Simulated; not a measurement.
## Zone-centre phonons of MgH$_{2}$O$_{2}$ at 3 GPa: input and output

Level of theory: DFT LDA, scalar-relativistic, plane waves, PAW.

Launched with:
```bash
dft run input.yaml --threads 1 --pin off --max-ram 1228MiB --backend cpu --events-out ev --progress --plain --runs-dir out
```

Input (bare energies are in eV):
```yaml
crystal:
  lattice:
    - [3.0692990022, 0.0, 0.0]
    - [-1.5346495011, 2.6580909077, 0.0]
    - [0.0, 0.0, 4.3572461649]
  atoms:
    - { symbol: Mg, position: [0.0, 0.0, 0.0] }
    - { symbol: H, position: [0.3333333333, 0.6666666667, 0.461103218] }
    - { symbol: H, position: [0.6666666667, 0.3333333333, 0.538896782] }
    - { symbol: O, position: [0.3333333333, 0.6666666667, 0.2368581296] }
    - { symbol: O, position: [0.6666666667, 0.3333333333, 0.7631418704] }
basis:
  ecutwfc: 420
kpoints:
  mp_grid: { grid: [9, 9, 6] }
hamiltonian:
  xc: lda
scf:
  occupations: { method: fixed }
output:
  eigenvalues: true
phonons:
  method: dfpt
  dielectric: true
  rigid_motions: translations
  eigenvectors: true
```

The end of the output:
```
--- Phonons (Γ-DFPT): 6 representative perturbations + reference, on 140 of 486 k-points (Σ response iterations 21) ---
  k mesh reduced under 2 symmetry operations, with k and −k counted as one. Each operation leaves every solved perturbation unchanged. A smaller set is not considered because the run solves the response ...
  ASR residual: 8.616e-5 → 0.000e0 eV/Å²; symmetrization residual: 7.506e-7 eV/Å²
  ASR residual per site (eV/Å²): 8.62e-5 4.16e-5 4.16e-5 5.24e-5 5.24e-5
  Γ frequencies (cm⁻¹): 0.00 0.00 0.00 310.56 310.56 326.54 326.54 405.19 405.19 491.76 495.67 953.28 953.28 3548.34 3632.98
  ε∞ (high-frequency dielectric tensor):
        2.814985     0.000000     0.000000
        0.000000     2.814985     0.000000
       -0.000000     0.000000     2.784289
  ε⁰ (static dielectric tensor: ions relaxed, cell fixed):
       14.656232    -0.000000     0.000000
       -0.000000    14.656232    -0.000000
        0.000000    -0.000000     4.590734
  ε⁰ − ε∞ (ionic part):
       11.841247    -0.000000     0.000000
       -0.000000    11.841247    -0.000000
        0.000000    -0.000000     1.806445
  softest optical mode at Γ: 310.56 cm⁻¹; the repairs (sum rule, projections) moved no ω² at Γ by more than (3.78 cm⁻¹)²
  Born effective charges Z* (e; rows j = field, columns β = displacement):
    site 0:
         2.02493    0.00000    0.00000
         0.00000    2.02493    0.00000
         0.00000   -0.00000    2.03389
    site 1:
         0.51536    0.00000    0.00000
         0.00000    0.51536   -0.00000
         0.00000   -0.00000    0.50306
    site 2:
         0.51536   -0.00000   -0.00000
         0.00000    0.51536   -0.00000
        -0.00000    0.00000    0.50306
    site 3:
        -1.52783    0.00000    0.00000
         0.00000   -1.52783    0.00000
         0.00000   -0.00000   -1.52000
    site 4:
        -1.52783    0.00000    0.00000
         0.00000   -1.52783    0.00000
         0.00000    0.00000   -1.52000
  Z* charge neutrality: 1.862e-5 e pre-enforcement
  k-mesh period / interband length: 27.6 Å / 1.30 Å = 21.22 at k = (0.0000, 0.0000, 0.0000), direct gap 4.916 eV — 14 or more, which is no proof of convergence
  optical modes at Γ without the LO–TO term, one row a degenerate level:
      ω (cm⁻¹) modes IR ((D/Å)²/amu)
        310.56      2             0.0000
        326.54      2            35.6512
        405.19      2             9.9129
        491.76      1             0.0000
        495.67      1             7.1169
        953.28      2             0.0000
       3548.34      1             0.0000
       3632.98      1            15.0573
  optical modes at Γ + LO–TO along q̂ = [1.0000, 0.0000, 0.0000]:
      ω (cm⁻¹) modes IR ((D/Å)²/amu)
        310.56      2             0.0000
        326.54      1            17.8256
        387.84      1             0.0621
        405.19      1             4.9565
        491.76      1             0.0000
        495.67      1             7.1169
        778.44      1            22.7200
        953.28      2             0.0000
       3548.34      1             0.0000
       3632.98      1            15.0573
  optical modes at Γ + LO–TO along q̂ = [0.0000, 1.0000, 0.0000]:
      ω (cm⁻¹) modes IR ((D/Å)²/amu)
        310.56      2             0.0000
        326.54      1            17.8256
        387.84      1             0.0621
        405.19      1             4.9565
        491.76      1             0.0000
        495.67      1             7.1169
        778.44      1            22.7200
        953.28      2             0.0000
       3548.34      1             0.0000
       3632.98      1            15.0573
  optical modes at Γ + LO–TO along q̂ = [0.0000, 0.0000, 1.0000]:
      ω (cm⁻¹) modes IR ((D/Å)²/amu)
        310.56      2             0.0000
        326.54      2            35.6512
        405.19      2             9.9129
        491.76      1             0.0000
        628.69      1             6.7675
        953.28      2             0.0000
       3548.34      1             0.0000
       3677.88      1            15.4067
```

It took 2.1 min on 1 thread of Arm Neoverse N1, on a shared host, peak memory 0.59 GiB.

The crystal is built of layers and no dispersion correction was added, so the binding between them is poorly described, and with it their spacing and whatever depends on it.